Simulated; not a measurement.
Two states of NiS

```
S Ni
1.0
    -4.73860    2.73585    4.19785
     4.73860   -2.73583    2.09893
     0.00000   -5.47167    1.04946
S Ni
6 6
Direct
  0.18000 0.53400 0.00000
  0.68000 0.03400 0.00000
  0.35700 0.35700 0.64600
  0.85700 0.85700 0.64600
  0.35700 0.00300 0.35400
  0.85700 0.50300 0.35400
  0.13200 0.86800 0.00000
  0.63200 0.36800 0.00000
  0.00000 0.00000 0.26400
  0.50000 0.50000 0.26400
  0.00000 0.26400 0.73600
  0.50000 0.76400 0.73600
```

Method: r2SCAN, with U = 2.7 eV and J = 0.59 eV on Ni d (all-electron-ortho-atomic projectors); PAW, plane waves to 500 eV, 3×4×4 Γ-centred mesh, cold occupations (width 0.0382 eV), atoms fixed.

State A: no moments (no spin polarisation). State B: Ni7 up, Ni8 down, Ni9 up, Ni10 down, Ni11 up, Ni12 down (collinear spin).

**Question.** Compare the two self-consistent states.

**Answer.** State B is lower by 112.2 meV an atom at zero smearing.

```json
{"state": "A", "free energy (meV/atom)": "112.2", "largest moment in a small sphere (μB)": "0.00", "net moment (μB/cell)": "0.00", "gap on mesh (eV)": "metal", "pressure (GPa)": "-1.6", "largest force (eV/Å)": "1.82"}
{"state": "B", "free energy (meV/atom)": "0.0", "largest moment in a small sphere (μB)": "1.04", "net moment (μB/cell)": "0.00", "gap on mesh (eV)": "metal", "pressure (GPa)": "8.7", "largest force (eV/Å)": "1.59"}
```

Origin: a database entry at a rescaled volume. Caveats: another magnetic order, which this cell may not hold, can open a gap; the k mesh is coarse if the cell is a metal; atoms or cell far from equilibrium.

Of two timed runs behind this (inputs of 12 atoms), the shorter needed 91 s of wall time and the longer 4.8 min, on 2 threads (processor not recorded). Launch command: `dft run input.yaml --threads 2 --pin off --max-ram 5120MiB --backend cpu --events-out ev --progress --plain --runs-dir out`. The program was a development build.
